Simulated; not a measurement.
# In2Bi (P6_3/mmc): equation of state, part 2 of 2

The steps go on from the part before.

## (5) Single point, PBEsol, 28.31 Å³/atom

Input file input.yaml:

```yaml
crystal:
  lattice:
    - [5.476, 0.0, 0.0]
    - [-2.738, 4.7423551111, 0.0]
    - [0.0, 0.0, 6.54]
  atoms:
    - { symbol: Bi, position: [0.6666666667, 0.3333333333, 0.75] }
    - { symbol: Bi, position: [0.3333333333, 0.6666666667, 0.25] }
    - { symbol: In, position: [0.6666666667, 0.3333333333, 0.25] }
    - { symbol: In, position: [0.3333333333, 0.6666666667, 0.75] }
    - { symbol: In, position: [0.0, 0.0, 0.5] }
    - { symbol: In, position: [0.0, 0.0, 0.0] }
hamiltonian:
  xc: pbesol
  pseudopotentials: { kind: paw }
kpoints:
  mp_grid: { grid: [6, 6, 4] }
scf:
  occupations: { method: fermi_dirac, width: 0.05 }
output:
  forces: true
  stress: true
  eigenvalues: true
```

Potentials or basis: built-in PAW.

Started as:

```sh
$ dft run input.yaml --threads 2 --pin off --max-ram 5632MiB --backend cpu --events-out ev --progress --plain --runs-dir out
```

The program printed:

```text
Warning: RAYON_NUM_THREADS=2 ignored (pool sized by the plan → 2); use --threads N
Engine: dft, aarch64-unknown-linux-gnu
Pseudopotentials: kind: paw
Pseudopotential: Bi, paw, valence charge 15, recommended cutoff 420 eV (normal), Bi.paw
Pseudopotential: In, paw, valence charge 13, recommended cutoff 420 eV (normal), In.paw
Functional definition: PBEsol
  exchange = pbesol_x
  correlation = pbesol_c
Crystal: 6 atoms, lattice volume = 169.838 Å³
Basis set: ecut = 420 eV, 3327 PW (Γ), exchange–correlation on 80×80×90 points (8 copies of the dense FFT grid, shifted against one another)
Bands: 50, of which v1, the nominal top of the filled ones, is band 41 counted from 1 (40 counted from 0)
Symmetry: 24 space group operations
Space group: P63/mmc (ITA 194), of the structure as read, at distance tolerance 5.5e-5 Å
k-points: 21 of 144
Non-local potential: Bi, projectors of the file, l = 0: 2, l = 1: 2, l = 2: 2, l = 3: 2
Non-local potential: In, projectors of the file, l = 0: 2, l = 1: 2, l = 2: 2, l = 3: 2
PAW form: soft (Blöchl's): semilocal exchange-correlation on the pseudo side does not see the compensation charge
PAW frozen core: Bi, regenerated for the run's functional, and the local potential with it (the file was generated under x = pbe(κ = 0.804, μ = 0.2195149727645171), c = pbe(β = 0.06672455060314922))
PAW frozen core: In, regenerated for the run's functional, and the local potential with it (the file was generated under x = pbe(κ = 0.804, μ = 0.2195149727645171), c = pbe(β = 0.06672455060314922))
PAW one-centre angular grid: Bi, 590 points (default); XC on 64 Gauss nodes
PAW one-centre angular grid: In, 590 points (default); XC on 64 Gauss nodes
Initial density: superposition of atomic densities (neutral atoms: chi_scale 0, normalization atom), corrected by the library's trained network
Initial wavefunctions: pseudopotential atomic-orbital guess
Functional: x = pbesol(κ = 0.804, μ = 0.12345679012345678), c = pbesol(β = 0.046)
SCF iter   1: F=—  HF=-46585.521867 eV  |F-HF|=—  |Δ(HF+E_count)|=         —  Δρ=2.71e-3  dr2=1.24e-2  ethr=1.77e-3  ⟨swp⟩=6.7  Hψ=4572  notcnv=0  defer=5
preconditioner: auto → Kerker (q_TF=auto, 2.417 Å⁻¹)  [metal: Δε(μ)=0.039 eV  Ē_g=16.474 eV  σ=0.050 eV  W_gap=0.18  n_scr=40 (ndim 8)  ℏωp=25.8 eV  f_vac=0.000  D(μ)=4.67/eV (n_scr^D=22)]
SCF iter   2: F=—  HF=-46585.516866 eV  |F-HF|=—  |Δ(HF+E_count)|=   5.00e-3  Δρ=1.07e-3  dr2=2.49e-3  ethr=1.52e-5  ⟨swp⟩=2.0  Hψ=1857  notcnv=0  defer=24
SCF iter   3: F=—  HF=-46585.516132 eV  |F-HF|=—  |Δ(HF+E_count)|=   7.34e-4  Δρ=3.20e-4  dr2=2.89e-4  ethr=3.03e-6  ⟨swp⟩=2.0  Hψ=1643  notcnv=0  defer=24
SCF iter   4: F=—  HF=-46585.516062 eV  |F-HF|=—  |Δ(HF+E_count)|=   7.08e-5  Δρ=7.66e-5  dr2=1.78e-5  ethr=3.53e-7  ⟨swp⟩=2.0  Hψ=1187  notcnv=0  defer=24
SCF iter   5: F=—  HF=-46585.516102 eV  |F-HF|=—  |Δ(HF+E_count)|=   4.03e-5  Δρ=3.07e-5  dr2=2.13e-6  ethr=2.17e-8  ⟨swp⟩=2.7  Hψ=1860  notcnv=0  defer=24
SCF iter   6: F=-46585.516102 eV  HF=-46585.516102 eV  |F-HF|=2.09e-8  |Δ(HF+E_count)|=   1.19e-7  Δρ=5.54e-6  dr2=7.76e-8  ethr=1.22e-10  ⟨swp⟩=8.6  Hψ=4916  notcnv=0
SCF 1 converged in 6 iterations: F = -46585.516102 eV  dr2 = 7.76e-8
SCF converged after 6 iterations
Free energy (F): -46585.516102 eV
Harris-Foulkes:  -46585.516102 eV  (|F-HF|=2.09e-8)
Internal energy: -46585.478828 eV  (E = F + TS)
E sigma→0 (E₀):  -46585.497465 eV
Entropy (-TS):   -0.037274 eV (-6.212 meV/atom)
Fermi energy:    10.227519 eV
--- Per-component energies (eV) ---
  E_band       = -283.516215
  E_kinetic    = 1571.123596
  E_local      = -7204.675203  (includes V_loc(G=0)·N_el)
  E_nonlocal   = 2592.345629
  E_hartree    = 2607.058657
  E_xc         = -1157.039231
  E_vxc        = -690.216090  (∫ρ·V_xc dr)
  E_paw        = -37343.162801  (= ΣΔE_a)
  E_vpaw       = -1766.213456  (= ΣTr[D̂ρ^β])
  E_aug_tail   = -0.000828  (compensation charges beyond the density's cutoff)
  E_ewald      = -7652.251762
  E_core_change = 1.123114  (= ΣΔE_core)
  E_smearing   = -0.037274  (= −TS)
  E_closure    = -0.000000  (closes the sum)
  Σ components = -46585.516102   (vs F -46585.516102, Δ=0.00e0)
--- Forces (eV/Å), atoms counted from 1 ---
  atom   1  Bi    -0.00000000    -0.00000000     0.00000000
  atom   2  Bi     0.00000000     0.00000000     0.00000000
  atom   3  In     0.00000000    -0.00000000    -0.00000000
  atom   4  In     0.00000000     0.00000000     0.00000000
  atom   5  In    -0.00000000     0.00000000     0.00000000
  atom   6  In    -0.00000000     0.00000000    -0.00000000
  max |Σ_I F_I| component: 1.16e-17 eV/Å
--- Stress (GPa, compression-positive) ---
       -0.750095       0.000000      -0.000000
        0.000000      -0.750095       0.000000
       -0.000000       0.000000      -0.084511
  P = ⅓ Tr σ = -0.5282 GPa (-5.282 kbar)
--- Band table (eV; the first three rows and the last of 21) ---
  k-point 0: bands = ["-12.2682", "-12.2682", "-12.2679", "-12.2679", "-12.2458", "-12.2426", "-12.2407", "-12.2407", "-12.2305", "-12.2305", "-4.2856", "-4.2505", "-4.2505", "-4.2021", "-4.1915", "-4.1915", "-4.1337", "-4.1337", "-4.0919", "-4.0910", "-4.0910", "-4.0827", "-4.0827", "-4.0311", "-4.0311", "-4.0186", "-4.0186", "-3.9568", "-3.9568", "-3.9152", "-1.5443", "-0.0216", "4.9407", "5.1470", "5.8773", "7.9465", "7.9465", "8.4182", "8.5915", "8.5915", "9.7801", "10.2553", "10.2553", "10.3662", "10.6554", "12.5282", "12.5282", "12.9820", "12.9820", "14.4996"]
  k-point 1: bands = ["-12.2684", "-12.2684", "-12.2682", "-12.2682", "-12.2444", "-12.2422", "-12.2389", "-12.2389", "-12.2317", "-12.2317", "-4.2351", "-4.2322", "-4.2322", "-4.1854", "-4.1854", "-4.1849", "-4.1470", "-4.1470", "-4.1268", "-4.1268", "-4.1006", "-4.0563", "-4.0563", "-4.0258", "-4.0258", "-4.0184", "-4.0184", "-3.9678", "-3.9661", "-3.9661", "-1.3819", "-0.3263", "4.6712", "5.0296", "6.9709", "7.8584", "8.1299", "8.1299", "8.7081", "8.7081", "9.0621", "9.9756", "9.9756", "11.0491", "11.1662", "11.1662", "12.6455", "12.6463", "14.7161", "14.7161"]
  k-point 2: bands = ["-12.2685", "-12.2685", "-12.2685", "-12.2685", "-12.2424", "-12.2424", "-12.2350", "-12.2350", "-12.2350", "-12.2350", "-4.1911", "-4.1911", "-4.1911", "-4.1911", "-4.1590", "-4.1590", "-4.1590", "-4.1590", "-4.1560", "-4.1560", "-4.0852", "-4.0852", "-4.0402", "-4.0402", "-4.0402", "-4.0402", "-3.9899", "-3.9899", "-3.9899", "-3.9899", "-0.9209", "-0.9209", "4.7506", "4.7506", "7.7751", "7.7751", "8.5685", "8.5685", "8.5685", "8.5685", "9.6373", "9.6373", "10.1083", "10.1083", "10.1083", "10.1083", "13.9584", "13.9584", "15.3959", "15.3959"]
  k-point 20: bands = ["-12.2688", "-12.2688", "-12.2682", "-12.2682", "-12.2423", "-12.2423", "-12.2357", "-12.2357", "-12.2345", "-12.2345", "-4.2080", "-4.2080", "-4.1684", "-4.1684", "-4.1360", "-4.1360", "-4.1213", "-4.1213", "-4.1182", "-4.1182", "-4.0933", "-4.0933", "-4.0587", "-4.0587", "-4.0532", "-4.0532", "-4.0310", "-4.0310", "-4.0172", "-4.0172", "-0.3881", "-0.3881", "4.0157", "4.0157", "4.2598", "4.2598", "10.0259", "10.0259", "10.2426", "10.2426", "10.2558", "10.2558", "11.2786", "11.2786", "12.2256", "12.2256", "12.9022", "12.9022", "15.7807", "15.7807"]
```

Run time: 5.5 s. Hardware: 2 threads of Arm Neoverse V1, shared host; peak memory 0.52 GiB.

What came out:

```
Free energy            : -46585.5161 eV
Pressure               : -0.5 GPa
Band gap on the k mesh : none (metal or under the smearing width)
```

Caveat: spin-orbit coupling is left out, which moves the levels of the heavy elements; the PAW data sets come from PBE, with cores solved anew for the run's functional, which leaves a small shift of forces and pressure.

## (6) Single point, PBEsol, 28.87 Å³/atom (volume scaled by 1.02)

Changes to input.yaml since step 5:

```diff
@@ -2,5 +2,5 @@
   lattice:
-    - [5.476, 0.0, 0.0]
-    - [-2.738, 4.7423551111, 0.0]
-    - [0.0, 0.0, 6.54]
+    - [5.5122659576, 0.0, 0.0]
+    - [-2.7561329788, 4.7737623516, 0.0]
+    - [0.0, 0.0, 6.5833125205]
   atoms:
@@ -23 +23,5 @@
   eigenvalues: true
+  write_density: true
+  write_potential: true
+  elf: true
+  volumetric_format: npy
```

Potentials or basis: built-in PAW.

Started as:

```sh
$ dft run input.yaml --threads 2 --pin off --max-ram 5632MiB --backend cpu --events-out ev --progress --plain --runs-dir out
```

It took 7.6 s on 2 threads of Arm Neoverse V1, shared host; peak memory 0.51 GiB.

Results (log left out):

| Item | Value |
| --- | --- |
| Free energy | -46585.4961 eV |
| Pressure | -1.3 GPa |
| Band gap on the k mesh | none (metal or under the smearing width) |

Caveat: spin-orbit coupling is left out, which moves the levels of the heavy elements; the PAW data sets come from PBE, with cores solved anew for the run's functional, which leaves a small shift of forces and pressure.

## (7) Single point, PBEsol, 29.44 Å³/atom (volume scaled by 1.04)

Changes to input.yaml since step 6:

```diff
@@ -2,5 +2,5 @@
   lattice:
-    - [5.5122659576, 0.0, 0.0]
-    - [-2.7561329788, 4.7737623516, 0.0]
-    - [0.0, 0.0, 6.5833125205]
+    - [5.5480608953, 0.0, 0.0]
+    - [-2.7740304477, 4.8047616771, 0.0]
+    - [0.0, 0.0, 6.626062501]
   atoms:
@@ -23,5 +23 @@
   eigenvalues: true
-  write_density: true
-  write_potential: true
-  elf: true
-  volumetric_format: npy
```

Started as:

```sh
$ dft run input.yaml --threads 2 --pin off --max-ram 5632MiB --backend cpu --events-out ev --progress --plain --runs-dir out
```

Wall time 6 s (2 threads of Arm Neoverse V1, shared host); peak memory 0.52 GiB.

Results (log left out):

- Free energy: -46585.4601 eV
- Pressure: -2.0 GPa
- Band gap on the k mesh: none (metal or under the smearing width)

Caveat: spin-orbit coupling is left out, which moves the levels of the heavy elements; the PAW data sets come from PBE, with cores solved anew for the run's functional, which leaves a small shift of forces and pressure.

## (8) Single point, PBEsol, 30.00 Å³/atom (volume scaled by 1.06)

Changes to input.yaml since step 7:

```diff
@@ -2,5 +2,5 @@
   lattice:
-    - [5.5480608953, 0.0, 0.0]
-    - [-2.7740304477, 4.8047616771, 0.0]
-    - [0.0, 0.0, 6.626062501]
+    - [5.5833998156, 0.0, 0.0]
+    - [-2.7916999078, 4.8353660798, 0.0]
+    - [0.0, 0.0, 6.6682678586]
   atoms:
```

Started as:

```sh
$ dft run input.yaml --threads 2 --pin off --max-ram 5632MiB --backend cpu --events-out ev --progress --plain --runs-dir out
```

Wall time 5.7 s (2 threads of Arm Neoverse V1, shared host); peak memory 0.52 GiB.

Results (log left out):

```
Free energy            : -46585.4099 eV
Pressure               : -2.7 GPa
Band gap on the k mesh : none (metal or under the smearing width)
```

Caveat: spin-orbit coupling is left out, which moves the levels of the heavy elements; the PAW data sets come from PBE, with cores solved anew for the run's functional, which leaves a small shift of forces and pressure.

## (9) Equation of state, PBEsol

Potentials or basis: built-in PAW.

No new run: the results of the series are fitted here.

Results:

- Equilibrium volume: 27.97 Å³/atom
- Bulk modulus at fixed shape and positions: 46 GPa
- Pressure derivative of the bulk modulus: 5.1

Energy against volume, from the lowest point:
```tsv
volume (Å³/atom)	energy (meV/atom)
26.608	10.22
27.174	3.17
27.740	0.00
28.306	0.28
28.872	3.61
29.439	9.61
30.005	17.99
```

Caveat: the cell was scaled at fixed shape and fractional positions, which overstates the stiffness of a crystal with free parameters, most of all of layers and chains; spin-orbit coupling is left out, which moves the levels of the heavy elements.
